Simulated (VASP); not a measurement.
# GaSe (P6_3/mmc) in VASP: further runs

Aim: see how the results for GaSe move with the level of theory and the settings. Levels: BLYP, PBE. Tasks: band structure, dielectric tensor, phonons.

Everything below comes from runs of VASP 6.6.1. Logs are shortened: lines on timing, memory, paths and dates and some standing lists are left out, and cuts for length are marked.

### Step 1. The structure

The structure is hexagonal, space group P6_3/mmc (No. 194). Conventional cell: a = 3.742 Å, b = 3.742 Å, c = 15.919 Å, α = 90.00°, β = 90.00°, γ = 120.00°. Around Se (site symmetry 3m) lie 3 Ga at 2.48 Å. Ga (site symmetry 3m) has 1 Ga at 2.32 Å and 3 Se at 2.48 Å as nearest neighbours.

### Step 2. Band structure, BLYP

INCAR reads:

```
AGGAC = 1.0
AGGAX = 1.0
ALDAC = 0.0
ALDAX = 1.0
ALGO = Fast
EDIFF = 1E-7
ENCUT = 520
GGA = B5
ISIF = 2
ISMEAR = -1
LASPH = T
LCHARG = F
LREAL = F
LWAVE = F
NBANDS = 48
NELM = 60
PREC = Accurate
SIGMA = 0.05
```

KPOINTS reads:

```
k-points
0
Gamma
  6 6 2
```

POSCAR reads:

```
GaSe
1.0
    3.7420000000      0.0000000000      0.0000000000
   -1.8710000000      3.2406670610      0.0000000000
    0.0000000000      0.0000000000     15.9190000000
Se Ga
4 4
Direct
    0.6666666667      0.3333333333      0.4000000000
    0.3333333333      0.6666666667      0.9000000000
    0.6666666667      0.3333333333      0.1000000000
    0.3333333333      0.6666666667      0.6000000000
    0.6666666667      0.3333333333      0.8230000000
    0.3333333333      0.6666666667      0.3230000000
    0.6666666667      0.3333333333      0.6770000000
    0.3333333333      0.6666666667      0.1770000000
```

KPOINTS_OPT reads:

```
path GMKGALHA,LM,KH
20
line-mode
reciprocal
 0.0000000000  0.0000000000  0.0000000000  G
 0.5000000000  0.0000000000  0.0000000000  M

 0.5000000000  0.0000000000  0.0000000000  M
 0.3333333333  0.3333333333  0.0000000000  K

 0.3333333333  0.3333333333  0.0000000000  K
 0.0000000000  0.0000000000  0.0000000000  G

 0.0000000000  0.0000000000  0.0000000000  G
 0.0000000000  0.0000000000  0.5000000000  A

 0.0000000000  0.0000000000  0.5000000000  A
 0.5000000000  0.0000000000  0.5000000000  L

 0.5000000000  0.0000000000  0.5000000000  L
 0.3333333333  0.3333333333  0.5000000000  H

 0.3333333333  0.3333333333  0.5000000000  H
 0.0000000000  0.0000000000  0.5000000000  A

 0.5000000000  0.0000000000  0.5000000000  L
 0.5000000000  0.0000000000  0.0000000000  M

 0.3333333333  0.3333333333  0.0000000000  K
 0.3333333333  0.3333333333  0.5000000000  H
```

Potentials or basis: VASP PAW PBE potentials, release 64 (Se, Ga_d).

Run with:

```console
> cat potpaw_PBE.64/Se/POTCAR potpaw_PBE.64/Ga_d/POTCAR > POTCAR
> mpirun -np 1 vasp_std > vasp.out
```

OUTCAR:

```text
EDIFF = 1E-7
   ENCUT = 520
   GGA = B5
   ISIF = 2
   ISMEAR = -1
   LASPH = T
   LREAL = F
   NELM = 60
   PREC = Accurate

 ion  position               nearest neighbor table
   1  0.667  0.333  0.400-   6 2.48   6 2.48   6 2.48
   2  0.333  0.667  0.900-   5 2.48   5 2.48   5 2.48
   3  0.667  0.333  0.100-   8 2.48   8 2.48   8 2.48
   4  0.333  0.667  0.600-   7 2.48   7 2.48   7 2.48
   5  0.667  0.333  0.823-   7 2.32   2 2.48   2 2.48   2 2.48
   6  0.333  0.667  0.323-   8 2.32   1 2.48   1 2.48   1 2.48
   7  0.667  0.333  0.677-   5 2.32   4 2.48   4 2.48   4 2.48
   8  0.333  0.667  0.177-   6 2.32   3 2.48   3 2.48   3 2.48

  LATTYP: Found a hexagonal cell.
 ALAT       =     3.7420000000
 C/A-ratio  =     4.2541421700

  Lattice vectors:

 A1 = (   3.7420000000,   0.0000000000,   0.0000000000)
 A2 = (  -1.8710000000,   3.2406670610,   0.0000000000)
 A3 = (   0.0000000000,   0.0000000000,  15.9190000000)

Analysis of symmetry for initial positions (statically):
=====================================================================
 Subroutine PRICEL returns:
 Original cell was already a primitive cell.

 Routine SETGRP: Setting up the symmetry group for a
 hexagonal supercell.

 Subroutine GETGRP returns: Found 24 space group operations
 (whereof 12 operations were pure point group operations)
 out of a pool of 24 trial point group operations.

The static configuration has the point symmetry D_3d.
 The point group associated with its full space group is D_6h.

Analysis of symmetry for dynamics (positions and initial velocities):
=====================================================================
 Subroutine PRICEL returns:
 Original cell was already a primitive cell.

 Routine SETGRP: Setting up the symmetry group for a
 hexagonal supercell.

 Subroutine GETGRP returns: Found 24 space group operations
 (whereof 12 operations were pure point group operations)
 out of a pool of 24 trial point group operations.

The dynamic configuration has the point symmetry D_3d.
 The point group associated with its full space group is D_6h.

 Subroutine INISYM returns: Found 24 space group operations
 (whereof 12 operations are pure point group operations),
 and found     1 'primitive' translations

[... 100 lines left out ...]
   NFREE  =      0    steps in history (QN), initial steepest desc. (CG)
   ISIF   =      2    stress and relaxation
   ISYM   =      2    0-nonsym 1-usesym 2-fastsym
   POTIM  = 0.5000    time-step for ionic-motion
   TEBEG  =    0.0;   TEEND  =   0.0 temperature during run
   PSTRESS=    0.0 pullay stress
   NELECT =      76.0000    total number of electrons
   NUPDOWN=      -1.0000    fix difference up-down
   EMIN   =  10.00;   EMAX   =-10.00  energy-range for DOS
   EFERMI =   0.00;   METHOD = LEGACY
   ISMEAR =    -1;   SIGMA  =   0.05  broadening in eV -4-tet -1-fermi 0-gaus
   EFERMI_NEDOS =   21; number of points for ismear=-14 and -15
   IALGO  =     68    algorithm
   IMIX   =      4    mixing-type and parameters
     AMIX     =   0.40;   BMIX     =  1.00
     AMIX_MAG =   1.60;   BMIX_MAG =  1.00
  volume/ion in A,a.u.               =      24.13       162.84
  Fermi-wavevector in a.u.,A,eV,Ry     =   1.199853  2.267393 19.587589  1.439647
  Thomas-Fermi vector in A             =   2.335705
   LORBIT       =      0    0 simple, 1 ext, 2 COOP (PROOUT), +10 PAW based schemes
   GGA     = B5    functional components
   LHFCALC =     F    Hartree Fock is set to
   AEXX    =    0.0000 exact exchange contribution
   IVDW    =     0    specifies the selected vdW correction
   LEPSILON=     F    determine dielectric tensor
   LRPA    =     F    only Hartree local field effects (RPA)
 non-spin polarized calculation
 RMM-DIIS sequential band-by-band and
  energy-cutoff  :      520.00
  volume of cell :      193.04
 maximum number of plane-waves:      5220
 NGX is ok and might be reduce to    28
   NGX = 13   NGY = 13   NGZ = 59

 number of electron      76.0000014 magnetization

 Free energy of the ion-electron system (eV)
  ---------------------------------------------------
  ext. energy  EPLUGINS =         0.00000000
  ---------------------------------------------------
  free energy    TOTEN  =       -25.24389917 eV

  energy without entropy =      -25.24389871  energy(sigma->0) =      -25.24389894

 E-fermi :   4.3583     XC(G=0):  -8.8040

 val. band max:        3.7941004828   @ k =   0.0000   0.0000   0.0000
 cond. band min:       4.9604796619   @ k =   0.0000   0.0000   0.0000
 fundamental gap:      1.1663791792
 Fermi energy:         4.3583099801

 k-point     1 :       0.0000    0.0000    0.0000
  band No.  band energies     occupation
      1     -11.4983      2.00000
      2     -11.4981      2.00000
      3     -11.3134      2.00000
      4     -11.3134      2.00000
      5     -11.3133      2.00000
      6     -11.3133      2.00000
[... 703 lines left out ...]
     47       9.9084      0.00000
     48       9.9095      0.00000

------------------------ aborting loop because EDIFF is reached ----------------------------------------

  FORCE on cell =-STRESS in cart. coord.  units (eV):
  Direction    XX          YY          ZZ          XY          YZ          ZX
  --------------------------------------------------------------------------------------
  -------------------------------------------------------------------------------------
  Total        7.3243537      7.3243537      9.1891143      0.0000000     -0.0000000      0.0000000
  in kB       60.7891278     60.7891278     76.2658748      0.0000000     -0.0000000      0.0000000
  external PRESSURE =      65.9480435 kB  Pullay stress =       0.0000000 kB

 VOLUME and BASIS-vectors are now :
 -----------------------------------------------------------------------------
  energy-cutoff  :      520.00
  volume of cell :      193.04
      direct lattice vectors                 reciprocal lattice vectors
     3.742000000  0.000000000  0.000000000     0.267236772  0.154289222  0.000000000
    -1.871000000  3.240667061  0.000000000     0.000000000  0.308578444  0.000000000
     0.000000000  0.000000000 15.919000000     0.000000000  0.000000000  0.062818016

 POSITION                                       TOTAL-FORCE (eV/Angst)
 -----------------------------------------------------------------------------------
      1.87100      1.08022      6.36760        -0.000000      0.000000     -0.085559
     -0.00000      2.16044     14.32710         0.000000      0.000000     -0.085559
      1.87100      1.08022      1.59190         0.000000     -0.000000      0.085559
     -0.00000      2.16044      9.55140         0.000000     -0.000000      0.085559
      1.87100      1.08022     13.10134         0.000000     -0.000000      1.212417
     -0.00000      2.16044      5.14184        -0.000000     -0.000000      1.212417
      1.87100      1.08022     10.77716         0.000000      0.000000     -1.212417
     -0.00000      2.16044      2.81766        -0.000000      0.000000     -1.212417
 -----------------------------------------------------------------------------------
    total drift:                               -0.000000      0.000000      0.000000

  FREE ENERGIE OF THE ION-ELECTRON SYSTEM (eV)
  ---------------------------------------------------
  free  energy   TOTEN  =       -25.2438991666 eV

  energy  without entropy=      -25.2438987078  energy(sigma->0) =      -25.24389894
```

OSZICAR:

```text
N       E                     dE             d eps       ncg     rms          rms(c)
DAV:   1     0.757274625725E+03    0.75727E+03   -0.34549E+04  1512   0.224E+03
DAV:   2     0.112048537281E+03   -0.64523E+03   -0.61709E+03  1408   0.651E+02
DAV:   3    -0.159716280107E+02   -0.12802E+03   -0.12305E+03  1600   0.185E+02
DAV:   4    -0.255959388863E+02   -0.96243E+01   -0.95035E+01  1648   0.526E+01
DAV:   5    -0.259358523536E+02   -0.33991E+00   -0.33951E+00  1576   0.958E+00    0.743E+00
RMM:   6    -0.253274187574E+02    0.60843E+00   -0.10206E+00  1906   0.562E+00    0.441E+00
RMM:   7    -0.252459014900E+02    0.81517E-01   -0.69730E-01  1852   0.312E+00    0.107E+00
RMM:   8    -0.252438269230E+02    0.20746E-02   -0.10570E-01  2029   0.185E+00    0.283E-01
RMM:   9    -0.252435407294E+02    0.28619E-03   -0.18447E-02  1957   0.861E-01    0.828E-02
RMM:  10    -0.252437832908E+02   -0.24256E-03   -0.37783E-03  2075   0.405E-01    0.573E-02
[... 127 further cycles ...]
DAV:   1     0.818638076468E+04   -0.29193E+05     1256
DAV:   2     0.296372947589E+03   -0.78900E+04     1248
DAV:   3    -0.105750161129E+04   -0.13539E+04     1280
DAV:   4    -0.115031309613E+04   -0.92811E+02     1504
DAV:   5    -0.115257246799E+04   -0.22594E+01     1344
DAV:   6    -0.115269845411E+04   -0.12599E+00     1712
DAV:   7    -0.115269972786E+04   -0.12737E-02     1416
DAV:   8    -0.115269975629E+04   -0.28432E-04     1752
DAV:   9    -0.115269975663E+04   -0.34190E-06     1056
DAV:  10    -0.115269975665E+04   -0.16797E-07      856
```

stdout:

```text
POSCAR found type information on POSCAR SeGa
 POSCAR found :  2 types and       8 ions
 scaLAPACK will be used
 -----------------------------------------------------------------------------
|                                                                             |
|                                                                             |
|     You enforced a specific xc type in the INCAR file but a different       |
|     I HOPE YOU KNOW WHAT YOU ARE DOING!                                     |
|                                                                             |
 -----------------------------------------------------------------------------

 LDA part: xc-table for (Slater(with rela. corr.)+VWN5), standard interpolation
 POSCAR, INCAR and KPOINTS ok, starting setup
 FFT: planning ... GRIDC
 FFT: planning ... GRID_SOFT
 FFT: planning ... GRID
 WAVECAR not read
 entering main loop
 Start KPOINTS_OPT (optional k-point list driver)
k-point batch [1-14\180]
k-point batch [15-28\180]
k-point batch [29-42\180]
k-point batch [43-56\180]
k-point batch [57-70\180]
k-point batch [71-84\180]
k-point batch [85-98\180]
k-point batch [99-112\180]
k-point batch [113-126\180]
k-point batch [127-140\180]
k-point batch [141-154\180]
k-point batch [155-168\180]
k-point batch [169-180\180]
```

Run time: 13 min. Hardware: 1 thread of AMD EPYC 9R45 (Zen 5), shared host; peak memory 0.38 GiB.

What came out:

```yaml
Free_energy: -25.2439 eV
Pressure: 6.6 GPa
Largest_force: 1.212 eV/Å
Band_gap_on_the_k_mesh: 1.17 eV, direct
Band_gap_along_the_path: 1.17 eV, direct
```

Forces on the atoms (eV/Å):
```
Se   0.000  0.000 -0.086
Se   0.000  0.000 -0.086
Se   0.000  0.000  0.086
Se   0.000  0.000  0.086
Ga   0.000  0.000  1.212
Ga   0.000  0.000  1.212
Ga   0.000  0.000 -1.212
Ga   0.000  0.000 -1.212
```

Levels at the corners of the path, in eV from the valence-band top:
| point | band 34 | band 35 | band 36 | band 37 | band 38 | band 39 | band 40 | band 41 | band 42 | band 43 |
| --- | --- | --- | --- | --- | --- | --- | --- | --- | --- | --- |
| Γ | -1.03 | -1.03 | -0.89 | -0.89 | 0.00 | 1.17 | 2.21 | 2.57 | 2.65 | 3.98 |
| M | -2.36 | -2.27 | -2.10 | -2.05 | -1.89 | 1.22 | 1.42 | 2.03 | 2.06 | 3.78 |
| M | -2.36 | -2.27 | -2.10 | -2.05 | -1.89 | 1.22 | 1.42 | 2.03 | 2.06 | 3.78 |
| K | -3.03 | -2.29 | -2.29 | -2.13 | -2.13 | 1.47 | 2.07 | 2.76 | 2.76 | 3.78 |
| K | -3.03 | -2.29 | -2.29 | -2.13 | -2.13 | 1.47 | 2.07 | 2.76 | 2.76 | 3.78 |
| Γ | -1.03 | -1.03 | -0.89 | -0.89 | 0.00 | 1.17 | 2.21 | 2.57 | 2.65 | 3.98 |
| Γ | -1.03 | -1.03 | -0.89 | -0.89 | 0.00 | 1.17 | 2.21 | 2.57 | 2.65 | 3.98 |
| A | -0.94 | -0.94 | -0.94 | -0.87 | -0.87 | 1.81 | 1.81 | 2.61 | 2.61 | 4.02 |
| A | -0.94 | -0.94 | -0.94 | -0.87 | -0.87 | 1.81 | 1.81 | 2.61 | 2.61 | 4.02 |
| L | -2.37 | -2.18 | -2.18 | -2.13 | -2.13 | 1.55 | 1.55 | 1.79 | 1.79 | 3.76 |
| L | -2.37 | -2.18 | -2.18 | -2.13 | -2.13 | 1.55 | 1.55 | 1.79 | 1.79 | 3.76 |
| H | -2.87 | -2.69 | -2.69 | -1.89 | -1.89 | 1.73 | 1.73 | 2.59 | 2.59 | 4.04 |
| H | -2.87 | -2.69 | -2.69 | -1.89 | -1.89 | 1.73 | 1.73 | 2.59 | 2.59 | 4.04 |
| A | -0.94 | -0.94 | -0.94 | -0.87 | -0.87 | 1.81 | 1.81 | 2.61 | 2.61 | 4.02 |
| L | -2.37 | -2.18 | -2.18 | -2.13 | -2.13 | 1.55 | 1.55 | 1.79 | 1.79 | 3.76 |
| M | -2.36 | -2.27 | -2.10 | -2.05 | -1.89 | 1.22 | 1.42 | 2.03 | 2.06 | 3.78 |
| K | -3.03 | -2.29 | -2.29 | -2.13 | -2.13 | 1.47 | 2.07 | 2.76 | 2.76 | 3.78 |
| H | -2.87 | -2.69 | -2.69 | -1.89 | -1.89 | 1.73 | 1.73 | 2.59 | 2.59 | 4.04 |

Caveat: the PAW data sets were made with another functional, which shifts forces and pressure a little; this functional lacks dispersion, which binds the layers, so the pressure and a relaxed spacing across them are unreliable. A hybrid or GW would open this gap; BLYP tends to underestimate it.

(Continued in part 2 of 3.)
